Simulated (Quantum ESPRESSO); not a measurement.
# ZnSe (Stilleite) (F-43m) in Quantum ESPRESSO: further runs

Aim: see how the results for ZnSe (Stilleite) move with the level of theory and the settings. Levels: PBEsol, PBE, PBE0-EpsX. Tasks: Berry-phase polarisation, phonons, single point.

Everything below comes from runs of Quantum ESPRESSO 7.5. Logs are shortened: lines on timing, memory, paths and dates and some standing lists are left out, and cuts for length are marked.

**Experimental background.**

A printed reference work, textbook reports, for a bulk crystal of ZnSe: high-frequency dielectric constant 5.9.

The results are compared with them further down.

## 1. Starting point

Symmetry: F-43m, No. 216, cubic system. Conventional cell: a = 5.668 Å, b = 5.668 Å, c = 5.668 Å, α = 90.00°, β = 90.00°, γ = 90.00°. Around Se (site symmetry -43m) lie 4 Zn at 2.45 Å. Around Zn (site symmetry -43m) lie 4 Se at 2.45 Å.

## 2. Berry-phase polarisation, PBEsol (atoms moved at random, drawn with an rms of 0.05 Å)

pw.in reads:

```
&CONTROL
  calculation = 'scf'
  prefix = 'pwscf'
  outdir = './tmp'
  pseudo_dir = './pseudo'
  tprnfor = .true.
  tstress = .true.
  disk_io = 'low'
/
&SYSTEM
  ibrav = 0
  celldm(1) = 8
  nat = 2
  ntyp = 2
  ecutwfc = 55
  ecutrho = 440
  nbnd = 20
  input_dft = 'pbesol'
  occupations = 'smearing'
  smearing = 'fd'
  degauss = 0.00367493
/
&ELECTRONS
  conv_thr = 4d-10
  electron_maxstep = 120
  mixing_beta = 0.5
/
ATOMIC_SPECIES
Se    78.9710 Se_pbe_v1.uspp.F.UPF
Zn    65.3800 Zn_pbe_v1.uspp.F.UPF
CELL_PARAMETERS alat
  0.0000000000000   0.6693882364956   0.6693882364956
  0.6693882364956   0.0000000000000   0.6693882364956
  0.6693882364956   0.6693882364956   0.0000000000000
ATOMIC_POSITIONS crystal
Se     0.7602630000    0.7467020000    0.7525120000
Zn    -0.0024100000   -0.0094920000   -0.0022460000
K_POINTS automatic
6 6 6 0 0 0
```

scf2.in reads:

```
&CONTROL
  calculation = 'scf'
  prefix = 'pwscf'
  outdir = './tmp'
  pseudo_dir = './pseudo'
  tprnfor = .true.
  tstress = .true.
  disk_io = 'low'
/
&SYSTEM
  ibrav = 0
  celldm(1) = 8
  nat = 2
  ntyp = 2
  ecutwfc = 55
  ecutrho = 440
  nbnd = 20
  input_dft = 'pbesol'
  occupations = 'fixed'
/
&ELECTRONS
  conv_thr = 1d-11
  electron_maxstep = 120
  mixing_beta = 0.5
  startingpot = 'file'
  startingwfc = 'file'
/
ATOMIC_SPECIES
Se    78.9710 Se_pbe_v1.uspp.F.UPF
Zn    65.3800 Zn_pbe_v1.uspp.F.UPF
CELL_PARAMETERS alat
  0.0000000000000   0.6693882364956   0.6693882364956
  0.6693882364956   0.0000000000000   0.6693882364956
  0.6693882364956   0.6693882364956   0.0000000000000
ATOMIC_POSITIONS crystal
Se     0.7602630000    0.7467020000    0.7525120000
Zn    -0.0024100000   -0.0094920000   -0.0022460000
K_POINTS automatic
6 6 6 0 0 0
```

berry1.in reads:

```
&CONTROL
  calculation = 'nscf'
  prefix = 'pwscf'
  outdir = './tmp'
  pseudo_dir = './pseudo'
  disk_io = 'low'
  lberry = .true.
  gdir = 1
  nppstr = 12
/
&SYSTEM
  ibrav = 0
  celldm(1) = 8
  nat = 2
  ntyp = 2
  ecutwfc = 55
  ecutrho = 440
  input_dft = 'pbesol'
  occupations = 'fixed'
  nosym = .true.
/
&ELECTRONS
  conv_thr = 1d-09
  electron_maxstep = 120
  mixing_beta = 0.5
  diago_david_ndim = 4
  startingwfc = 'random'
/
ATOMIC_SPECIES
Se    78.9710 Se_pbe_v1.uspp.F.UPF
Zn    65.3800 Zn_pbe_v1.uspp.F.UPF
CELL_PARAMETERS alat
  0.0000000000000   0.6693882364956   0.6693882364956
  0.6693882364956   0.0000000000000   0.6693882364956
  0.6693882364956   0.6693882364956   0.0000000000000
ATOMIC_POSITIONS crystal
Se     0.7602630000    0.7467020000    0.7525120000
Zn    -0.0024100000   -0.0094920000   -0.0022460000
K_POINTS automatic
12 6 6 0 0 0
```

berry2.in reads:

```
&CONTROL
  calculation = 'nscf'
  prefix = 'pwscf'
  outdir = './tmp'
  pseudo_dir = './pseudo'
  disk_io = 'low'
  lberry = .true.
  gdir = 2
  nppstr = 12
/
&SYSTEM
  ibrav = 0
  celldm(1) = 8
  nat = 2
  ntyp = 2
  ecutwfc = 55
  ecutrho = 440
  input_dft = 'pbesol'
  occupations = 'fixed'
  nosym = .true.
/
&ELECTRONS
  conv_thr = 1d-09
  electron_maxstep = 120
  mixing_beta = 0.5
  diago_david_ndim = 4
  startingwfc = 'random'
/
ATOMIC_SPECIES
Se    78.9710 Se_pbe_v1.uspp.F.UPF
Zn    65.3800 Zn_pbe_v1.uspp.F.UPF
CELL_PARAMETERS alat
  0.0000000000000   0.6693882364956   0.6693882364956
  0.6693882364956   0.0000000000000   0.6693882364956
  0.6693882364956   0.6693882364956   0.0000000000000
ATOMIC_POSITIONS crystal
Se     0.7602630000    0.7467020000    0.7525120000
Zn    -0.0024100000   -0.0094920000   -0.0022460000
K_POINTS automatic
6 12 6 0 0 0
```

berry3.in reads:

```
&CONTROL
  calculation = 'nscf'
  prefix = 'pwscf'
  outdir = './tmp'
  pseudo_dir = './pseudo'
  disk_io = 'low'
  lberry = .true.
  gdir = 3
  nppstr = 12
/
&SYSTEM
  ibrav = 0
  celldm(1) = 8
  nat = 2
  ntyp = 2
  ecutwfc = 55
  ecutrho = 440
  input_dft = 'pbesol'
  occupations = 'fixed'
  nosym = .true.
/
&ELECTRONS
  conv_thr = 1d-09
  electron_maxstep = 120
  mixing_beta = 0.5
  diago_david_ndim = 4
  startingwfc = 'random'
/
ATOMIC_SPECIES
Se    78.9710 Se_pbe_v1.uspp.F.UPF
Zn    65.3800 Zn_pbe_v1.uspp.F.UPF
CELL_PARAMETERS alat
  0.0000000000000   0.6693882364956   0.6693882364956
  0.6693882364956   0.0000000000000   0.6693882364956
  0.6693882364956   0.6693882364956   0.0000000000000
ATOMIC_POSITIONS crystal
Se     0.7602630000    0.7467020000    0.7525120000
Zn    -0.0024100000   -0.0094920000   -0.0022460000
K_POINTS automatic
6 6 12 0 0 0
```

Potentials or basis: SSSP 1.3 efficiency PBE.

Command:

```
$ OMP_NUM_THREADS=1 pw.x -in pw.in > pw.out
$ OMP_NUM_THREADS=1 pw.x -in scf2.in > scf2.out
$ OMP_NUM_THREADS=1 pw.x -in berry1.in > berry1.out
$ OMP_NUM_THREADS=1 pw.x -in berry2.in > berry2.out
$ OMP_NUM_THREADS=1 pw.x -in berry3.in > berry3.out
```

pw.out:

```text
This program is part of the open-source Quantum ESPRESSO suite
     for quantum simulation of materials; please cite
         "P. Giannozzi et al., J. Phys.:Condens. Matter 21 395502 (2009);
         "P. Giannozzi et al., J. Phys.:Condens. Matter 29 465901 (2017);
         "P. Giannozzi et al., J. Chem. Phys. 152 154105 (2020);
     in publications or presentations arising from this work. More details at

     IMPORTANT: XC functional enforced from input :
     Exchange-correlation= PBESOL
                           (   1   4  10   8   0   0   0)
     Any further DFT definition will be discarded
     Please, verify this is what you really want

     G-vector sticks info
     --------------------
     sticks:   dense  smooth     PW     G-vecs:    dense   smooth      PW
     Sum        1735     859    253                47831    16865    2741

     Using Slab Decomposition

     bravais-lattice index     =            0
     lattice parameter (alat)  =       8.0000  a.u.
     unit-cell volume          =     307.1384 (a.u.)^3
     number of atoms/cell      =            2
     number of atomic types    =            2
     number of electrons       =        26.00
     number of Kohn-Sham states=           20
     kinetic-energy cutoff     =      55.0000  Ry
     charge density cutoff     =     440.0000  Ry
     scf convergence threshold =      4.0E-10
     mixing beta               =       0.5000
     number of iterations used =            8  plain     mixing
     Exchange-correlation= PBESOL
                           (   1   4  10   8   0   0   0)

     celldm(1)=   8.000000  celldm(2)=   0.000000  celldm(3)=   0.000000
     celldm(4)=   0.000000  celldm(5)=   0.000000  celldm(6)=   0.000000

     crystal axes: (cart. coord. in units of alat)
               a(1) = (   0.000000   0.669388   0.669388 )
               a(2) = (   0.669388   0.000000   0.669388 )
               a(3) = (   0.669388   0.669388   0.000000 )

     reciprocal axes: (cart. coord. in units 2 pi/alat)
               b(1) = ( -0.746951  0.746951  0.746951 )
               b(2) = (  0.746951 -0.746951  0.746951 )
               b(3) = (  0.746951  0.746951 -0.746951 )

     PseudoPot. # 1 for Se read from file:
     Se_pbe_v1.uspp.F.UPF
     Pseudo is Ultrasoft + core correction, Zval =  6.0
     Generated by new atomic code, or converted to UPF format
     Using radial grid of  877 points,  6 beta functions with:
                l(1) =   0
                l(2) =   0
                l(3) =   1
                l(4) =   1
                l(5) =   2
                l(6) =   2
     Q(r) pseudized with  8 coefficients,  rinner =    1.300   1.300   1.300
                                                       1.300   1.300

     PseudoPot. # 2 for Zn read from file:
     Zn_pbe_v1.uspp.F.UPF
     Pseudo is Ultrasoft, Zval = 20.0
     Generated by new atomic code, or converted to UPF format
     Using radial grid of  943 points,  6 beta functions with:
                l(1) =   0
                l(2) =   0
                l(3) =   1
                l(4) =   1
                l(5) =   2
                l(6) =   2
     Q(r) pseudized with  8 coefficients,  rinner =    1.100   1.100   1.100
                                                       1.100   1.100

     atomic species   valence    mass     pseudopotential
     Se                6.00    78.97100     Se( 1.00)
     Zn               20.00    65.38000     Zn( 1.00)

     No symmetry found

   Cartesian axes

     site n.     atom                  positions (alat units)
         1        Se     tau(   1) = (   1.0035562   1.0126338   1.0087446  )
         2        Zn     tau(   2) = (  -0.0078573  -0.0031167  -0.0079671  )

     number of k points=   112  Fermi-Dirac smearing, width (Ry)=  0.0037

     Number of k-points >= 100: set verbosity='high' to print them.

     Dense  grid:    47831 G-vectors     FFT dimensions: (  54,  54,  54)

     Smooth grid:    16865 G-vectors     FFT dimensions: (  36,  36,  36)

     Initial potential from superposition of free atoms

     starting charge      25.9998, renormalised to      26.0000
     Starting wfcs are   17 randomized atomic wfcs +    3 random wfcs

     Self-consistent Calculation

     iteration #  1     ecut=    55.00 Ry     beta= 0.50
     Davidson diagonalization with overlap
     ethr =  1.00E-02,  avg # of iterations =  5.2

     Threshold (ethr) on eigenvalues was too large:
     Diagonalizing with lowered threshold

     Davidson diagonalization with overlap
     ethr =  3.49E-04,  avg # of iterations =  1.4

     total energy              =    -504.44817172 Ry
     estimated scf accuracy    <       0.09040730 Ry

     iteration #  2     ecut=    55.00 Ry     beta= 0.50
     Davidson diagonalization with overlap
     ethr =  3.48E-04,  avg # of iterations =  2.0

     total energy              =    -504.47245109 Ry
     estimated scf accuracy    <       0.03552101 Ry

     iteration #  3     ecut=    55.00 Ry     beta= 0.50
     Davidson diagonalization with overlap
     ethr =  1.37E-04,  avg # of iterations =  2.1

     total energy              =    -504.47897391 Ry
     estimated scf accuracy    <       0.00119915 Ry

     iteration #  4     ecut=    55.00 Ry     beta= 0.50
     Davidson diagonalization with overlap
     ethr =  4.61E-06,  avg # of iterations =  5.5

     total energy              =    -504.47899289 Ry
     estimated scf accuracy    <       0.00015240 Ry

     iteration #  5     ecut=    55.00 Ry     beta= 0.50
     Davidson diagonalization with overlap
     ethr =  5.86E-07,  avg # of iterations =  2.6

     total energy              =    -504.47900714 Ry
     estimated scf accuracy    <       0.00000553 Ry

     iteration #  6     ecut=    55.00 Ry     beta= 0.50
     Davidson diagonalization with overlap
     ethr =  2.13E-08,  avg # of iterations =  3.4

     total energy              =    -504.47900988 Ry
     estimated scf accuracy    <       0.00000077 Ry

     iteration #  7     ecut=    55.00 Ry     beta= 0.50
     Davidson diagonalization with overlap
     ethr =  2.96E-09,  avg # of iterations =  2.7

     total energy              =    -504.47901019 Ry
     estimated scf accuracy    <       0.00000012 Ry

     iteration #  8     ecut=    55.00 Ry     beta= 0.50
     Davidson diagonalization with overlap
     ethr =  4.77E-10,  avg # of iterations =  3.3

     End of self-consistent calculation

     Number of k-points >= 100: set verbosity='high' to print the bands.

     the Fermi energy is     6.8586 ev

!    total energy              =    -504.47901024 Ry
     estimated scf accuracy    <          2.0E-10 Ry
     smearing contrib. (-TS)   =      -0.00000002 Ry
     internal energy E=F+TS    =    -504.47901021 Ry

     The total energy is F=E-TS. E is the sum of the following terms:
     one-electron contribution =    -469.66442620 Ry
     hartree contribution      =     240.87260678 Ry
     xc contribution           =     -71.11244411 Ry
     ewald contribution        =    -204.57474668 Ry

     convergence has been achieved in   8 iterations

     Forces acting on atoms (cartesian axes, Ry/au):

     atom    1 type  1   force =    -0.00869722   -0.01180757   -0.01255761
     atom    2 type  2   force =     0.00869722    0.01180757    0.01255761

     Total force =     0.027304     Total SCF correction =     0.000019

     Computing stress (Cartesian axis) and pressure

          total   stress  (Ry/bohr**3)                   (kbar)     P=       -9.31
  -0.00006139   0.00007323   0.00006883           -9.03       10.77       10.13
   0.00007323  -0.00006392   0.00005067           10.77       -9.40        7.45
   0.00006883   0.00005067  -0.00006463           10.13        7.45       -9.51

=------------------------------------------------------------------------------=
   JOB DONE.
=------------------------------------------------------------------------------=
```

Wall time 6.9 min (1 thread of Arm Neoverse V1, shared host); peak memory 0.27 GiB.

What came out:

| Item | Value |
| --- | --- |
| Free energy | -6863.7866 eV |
| Pressure | -0.9 GPa |
| Largest force | 0.496 eV/Å |
| Band gap on the k mesh | 1.07 eV, direct |

Forces in eV/Å, atoms in the order of the input:
```
Se  -0.224 -0.303 -0.323
Zn   0.224  0.303  0.323
```

Berry-phase polarisation along the lattice vectors (C/m²): 0.668, 0.687, 0.691; quanta: 2.822, 2.822, 2.822

Berry phases in units of 2π:
```csv
direction,ionic,electronic,their sum is defined modulo
a1,0.513,-0.040,2
a2,0.290,0.196,2
a3,0.470,0.019,2
```

Caveat: the potentials were made for another functional, which shifts forces and pressure.

(Continued in part 2 of 2.)
